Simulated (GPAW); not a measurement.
## Rh: relaxation of cell and atoms with PBE+D3(BJ)

Rh:

```
Rh
1.0
     0.00000    1.89785    1.89785
     1.89785    0.00000    1.89785
     1.89785    1.89785    0.00000
Rh
1
Direct
  0.00000 0.00000 0.00000
```

- Program: GPAW 26.7.0
- Task: relaxation of cell and atoms
- Functional: PBE
- Dispersion: D3(BJ)
- Potentials or basis: GPAW PAW data sets (gpaw-data 1.2.1)
- Cutoff: 600 eV
- Basis: pw
- k mesh: 12 × 12 × 12
- Occupations: fermi-dirac, width 0.05 eV
- Spin: no spin polarisation
- Maxiter: 150
- Optimizer: BFGS
- Fmax: 0.02 eV/Å
- Max steps: 60
- Convergence: density=1e-05 forces=0.0001

The relaxed volume is 13.74 Å³/atom. The relaxed cell is a = 2.688 Å, b = 2.688 Å, c = 2.688 Å, α = 60.00°, β = 60.00°, γ = 60.00°, the space group after relaxing (to 0.05 Å) is Fm-3m (No. 225) and the energy gained by relaxing is 0.2 meV/atom. The ionic steps are 2, the pressure after relaxing is 0.0 GPa and the band gap on the k mesh is none (metal or under the smearing width). The dispersion energy per atom is -0.647 eV.

Step by step:
| step | energy change (eV) | largest force (eV/Å) | pressure (GPa) | volume (Å³) |
| --- | --- | --- | --- | --- |
| 1 | 0.0000 | 0.0000 | 1.32 | 13.67 |
| 2 | -0.0002 | 0.0000 | -0.04 | 13.74 |

Final structure:
```
CELL_PARAMETERS angstrom
0.00000 1.90092 1.90092
1.90092 0.00000 1.90092
1.90092 1.90092 0.00000
ATOMIC_POSITIONS crystal
Rh 0.00000 0.00000 0.00000
```

Levels at points of the mesh, in eV from the Fermi level:
```
           k point  band 5  band 6  band 7  band 8  band 9  band 10
(0.00, 0.00, 0.00)   -3.09   -3.09   -3.09   -1.02   -1.02    16.32
(0.50, 0.50, 0.00)   -5.93    0.51    0.97    0.97    3.27    12.26
(0.50, 0.50, 0.50)   -3.17   -3.17    0.55    0.55    0.74     8.64
```

Wall time 15 s on 1 thread of Intel(R) Xeon(R) Platinum 8488C (Sapphire Rapids), on a shared host, peak memory 0.16 GiB.

Caveat: the real-space grid changes only in steps as the cell moves; pairwise dispersion overbinds metals, which lowers pressure and volume. Zero-point motion and thermal expansion aren't in these numbers.
